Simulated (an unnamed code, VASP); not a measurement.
This is a calculation of FeO for the unnamed code.

Contents of input.yaml:

```yaml
crystal:
  lattice:
    - [-1.6127136786, 1.6127136786, 2.0971899518]
    - [1.6127136786, -1.6127136786, 2.0971899518]
    - [1.6127136786, 1.6127136786, -2.0971899518]
  atoms:
    - { symbol: Fe, position: [0.0, 0.0, 0.0], spin: 3.0 }
    - { symbol: O, position: [0.5, 0.5, 0.0] }
hamiltonian:
  xc: pbe
  pseudopotentials: { kind: paw }
magnetization:
  spin_polarized: true
kpoints:
  mp_grid: { grid: [12, 12, 12] }
scf:
  occupations: { method: fermi_dirac, width: 0.05 }
output:
  forces: true
  stress: true
  eigenvalues: true
```

Potentials or basis: unnamed-code PAW.

Command:

```console
$ dft run input.yaml --threads 2 --pin off --max-ram 5120MiB --backend cpu --events-out ev --progress --plain --runs-dir out
```

Problem. Translate it to VASP 6.6.1. Potentials there: VASP PAW PBE potentials, release 64 (Fe, O).

Solution. As run (the cutoff follows the program's own potentials):

Contents of INCAR:

```
SYSTEM = FeO
PREC = Accurate
ENCUT = 520
EDIFF = 1E-7
ISMEAR = -1
SIGMA = 0.05
LREAL = .FALSE.
LASPH = .TRUE.
NELM = 100
ALGO = Normal
ISIF = 2
LWAVE = .FALSE.
LCHARG = .FALSE.
ISPIN = 2
MAGMOM = 3 0
LORBIT = 11
LMAXMIX = 4
GGA = PE
NBANDS = 18
```

Contents of KPOINTS:

```
Automatic mesh
0
G
  12 12 12
  0 0 0
```

POSCAR

```
FeO
1.0
   -1.6127136786      1.6127136786      2.0971899518
    1.6127136786     -1.6127136786      2.0971899518
    1.6127136786      1.6127136786     -2.0971899518
Fe O
1 1
Direct
    0.0000000000      0.0000000000      0.0000000000
    0.5000000000      0.5000000000      0.0000000000
```

Potentials or basis: VASP PAW PBE potentials, release 64 (Fe, O).

The run is started by

```bash
$ cat potpaw_PBE.64/Fe/POTCAR potpaw_PBE.64/O/POTCAR > POTCAR
$ mpirun -np 1 vasp_std > vasp.out
```

Both were run:

|  | VASP | unnamed code | unnamed code less VASP |
| --- | --- | --- | --- |
| gap on the k mesh at the Fermi level (eV) | none | none | - |
| pressure (GPa) | -11.4 | -11.4 | -0.01 |
| largest component of the traceless stress (GPa) | 2.40 | 2.12 | -0.273 |
| net moment per atom (μB) | 2.00 | 2.00 | 0.000 |
| size of the moment on the site where the two differ most (μB) | 3.62 | 3.41 | -0.212 |

Site moments also hang on the region over which each program counts them. A gap of «none» marks a metal or a gap that the smearing closes. With one functional, cell and mesh, what is left measures potentials, basis and numerics. The two sets of potentials don't hold the same shells in valence.

Caveats: a cell with one magnetic atom can't hold antiferromagnetic order, which such compounds often take; semilocal functionals often make such compounds metallic where correlation or magnetic order opens a gap, which also shifts bond lengths; the pressure holds a Pulay correction of +0.6 GPa for the finite cutoff (unnamed code).

Run times:

- unnamed code: 7.2 s of wall time on 2 threads of an Intel Xeon at 2.7 GHz, started by `dft run input.yaml --threads 2 --pin off --max-ram 5120MiB --backend cpu --events-out ev --progress --plain --runs-dir out`.

Each run was timed once on a shared host, so it is rough. A time includes anything else that the run computed. The unnamed code was a development build.
